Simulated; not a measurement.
# Bands of InTe

```yaml
crystal:
  lattice:
    - [0.00000, 3.11983, 3.11983]
    - [3.11983, 0.00000, 3.11983]
    - [3.11983, 3.11983, 0.00000]
  atoms:
    - { symbol: In, position: [0.00000, 0.00000, 0.00000] }
    - { symbol: Te, position: [0.50000, 0.50000, 0.50000] }
```

Atoms are numbered in the order listed.

The cell is the one relaxed in the Materials Project (mp-2597), not relaxed further here; entries there can be hypothetical.

Spin–orbit coupling is left out, though it moves levels of the heavy atoms by tenths of an eV or more.

All numbers below come from DFT, PBE, all-electron LAPW, scalar-relativistic.

Settings: a Γ-centred 9×9×9 k mesh, Fermi–Dirac smearing of 0.08 eV, basis error target 0.25 meV/atom, no spin polarisation.

Points in fractions of the reciprocal vectors of this cell: Γ (0, 0, 0), X (0.5, 0, 0.5), U (0.625, 0.25, 0.625), K (0.375, 0.375, 0.75), L (0.5, 0.5, 0.5), W (0.5, 0.25, 0.75). The path joins them by straight lines in the order Γ–X–U–K–Γ–L–W–X; legs that retrace an earlier one aren't tabulated. Energies are in eV from the Fermi level.

**Question.** Is there a gap?

**Answer.** none: with an odd electron count and no spin polarisation the bands can't all be full, a metal in this set-up (spin order or a larger cell could open a gap).

**Question.** List the levels between -20 and 1.5 eV at the symmetry points.

**Answer.** 
Γ: -14.73 (×2), -14.72 (×3), -12.42, -2.43, -1.62 (×3)
X: -14.89, -14.73, -14.72, -14.68 (×2), -10.81, -5.06, -4.03, -3.18 (×2)
U: -14.85, -14.74, -14.72, -14.69, -14.68, -10.87, -5.62, -4.65, -2.67, -1.45
K: -14.85, -14.74, -14.72, -14.69, -14.68, -10.87, -5.62, -4.65, -2.67, -1.45
L: -14.76 (×2), -14.72, -14.69 (×2), -11.35, -6.82, -1.39 (×2), 1.10
W: -14.85, -14.74, -14.71 (×2), -14.68, -10.82, -5.40, -4.28 (×2), 0.20

The run behind this (2 atoms in its input) needed 13 s on one thread (processor not recorded). Launch command: `dft run input.yaml --threads 1 --pin off --max-ram 2048MiB --backend cpu --events-out ev --progress --plain --runs-dir out`. The program was a development build.
